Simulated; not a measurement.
## TlI: a sweep of one setting

```
CELL_PARAMETERS angstrom
4.19800 0.00000 0.00000
0.00000 4.19800 0.00000
0.00000 0.00000 4.19800
ATOMIC_POSITIONS crystal
Tl 0.00000 0.00000 0.00000
I 0.50000 0.50000 0.50000
```

Atoms are numbered in the order listed.

The cell is COD entry 9008795, as deposited and not checked against the literature; nothing was relaxed.

No spin–orbit coupling, which matters for the heavy atoms here.

All numbers below come from DFT, PBE, PAW with the program's default frozen-core files, scalar-relativistic.

The runs use a Γ-centred 6×6×6 k mesh, Fermi–Dirac smearing of 0.01 eV, cutoff 420 eV, no spin polarisation. One setting is then changed at a time.

| k mesh | free energy less the base's (meV/atom) | P (GPa) | gap on the mesh (eV) |
| --- | --- | --- | --- |
| 6×6×6 (base) | 0.0 | 1.21 | 1.617 |
| 2×2×2 | 332 | 4.94 | 1.512 |
| 3×3×3 | 13.1 | 1.18 | 3.129 |
| 4×4×4 | 9.6 | 1.37 | 1.683 |
| 8×8×8 | -0.5 | 1.20 | 1.663 |

Time and hardware: 5 timed runs behind this (inputs of 2 atoms) took 2.7 to 13 s of wall time each (median 3 s), on one thread (processor not recorded). The program was a development build.
